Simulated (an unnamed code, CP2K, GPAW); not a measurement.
## One calculation of Bi, 3 ways

```xyz
1
Lattice="3.4319 0.0000 0.0000 -1.1440 3.2357 0.0000 -1.1440 -1.6178 2.8022" Properties=species:S:1:pos:R:3 pbc="T T T"
Bi    0.0000    0.0000    0.0000
```

This isn't the form of Bi at room conditions, which is rhombohedral.

Alike in all runs: task single point; functional LDA; k mesh 9 × 9 × 9; occupations gaussian, width 0.05 eV; no spin polarisation; no spin-orbit coupling. LDA stands for any of its common fits. Pressure is positive in compression and, in plane waves, holds the error of the finite cutoff.

```
                                                    program and potentials  plane-wave cutoff (eV)                                                 notes  pressure (GPa)
            CP2K, GTH_POTENTIALS Bi GTH-PADE-q5; TZVP-MOLOPT-PBE-GTH basis                       -  atomic basis; 5 valence electrons an atom on average           -3.02
GPAW, the program's PAW data sets (release 1.2.1) made for this functional                     600               15 valence electrons an atom on average           -3.44
                           unnamed, all-electron LAPW, scalar-relativistic                       -                                                     -           -3.31
```

The pressure spans -3.44 (GPAW, the program's PAW data sets (release 1.2.1) made for this functional) to -3.02 GPa (CP2K, GTH_POTENTIALS Bi GTH-PADE-q5; TZVP-MOLOPT-PBE-GTH basis), with all-electron results at -3.31. Rows in atomic bases carry the error of their basis and grid, which can be large.

Differences between rows come from potentials, basis sets and numerical settings, since the functional is the same but for its coding. Runs on potential files found faulty are left out.

All three calculations put this body-centred cubic cell under tension: at the fixed volume, the lattice would lower its energy by contracting. The sign survives the change from pseudopotentials to an all-electron treatment, whose -3.31 GPa lies between the other two values. Treating the semicore d shell as valence or core may contribute to the spread, but the basis changes as well, so the two effects can't be separated.

In rhombohedral bismuth, a Peierls-type distortion of the p-bonded network separates short from long contacts. The cubic structure removes that distinction and favours denser, more metallic packing, which is why bismuth adopts it under strong compression. The tension found here doesn't contradict this: it describes the chosen volume relative to the cubic phase's own equilibrium, not the pressure at which that phase becomes favoured. LDA's usual overbinding probably adds to the inward pull. Agreement among the three runs says nothing about how spin-orbit coupling, strong in the p states of so heavy an element, would shift the equilibrium volume.

Wall-clock times: LDA single point in the unnamed code, 3.7 s on one thread of Intel Xeon at 2.7 GHz. Each time covers all that its run computed. The hosts were shared, so the times are rough. The unnamed code was a development build.
